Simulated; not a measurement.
**Straining Ti2Ga**

Method: DFT PBEsol, scalar-relativistic, plane waves, PAW. Settings: 420 eV cutoff, 12×12×8 k-mesh, Gaussian smearing of 0.10 eV, no spin polarisation.

The relaxed crystal:

```xyz
6
Lattice="4.4748 0.0000 0.0000 -2.2374 3.8753 0.0000 0.0000 0.0000 5.3864" Properties=species:S:1:pos:R:3 pbc="T T T"
Ti    0.0000    2.5835    4.0398
Ti    2.2374    1.2918    1.3466
Ti    0.0000    0.0000    0.0000
Ti    0.0000    0.0000    2.6932
Ga    0.0000    2.5835    1.3466
Ga    2.2374    1.2918    4.0398
```

Deformation: biaxial strain in the a-b plane, with the length and tilt of c and the atoms relaxed, all within the symmetry that the strain leaves. Energies are extrapolated to zero smearing.

Q: Give the structure at -2.0 %.

A:
```xyz
6
Lattice="4.3853 0.0000 0.0000 -2.1927 3.7978 0.0000 0.0000 0.0000 5.4462" Properties=species:S:1:pos:R:3 pbc="T T T"
Ti    0.0000    2.5319    4.0846
Ti    2.1927    1.2659    1.3615
Ti    0.0000    0.0000    0.0000
Ti    0.0000    0.0000    2.7231
Ga    0.0000    2.5319    1.3615
Ga    2.1927    1.2659    4.0846
```
Space group P6_3/mmc (194), 12.3 meV/atom over the relaxed crystal.

Wall-clock times with 6 atoms in the input, where recorded: PBEsol single point, 14 s on one thread of Intel Xeon Platinum 8488C (Sapphire Rapids); PBEsol cell relaxation (6 runs), 91 s to 2 min each on one thread of Arm Neoverse V1. Each time covers all that its run computed. The hosts were shared, so the times are rough. The program was a development build.
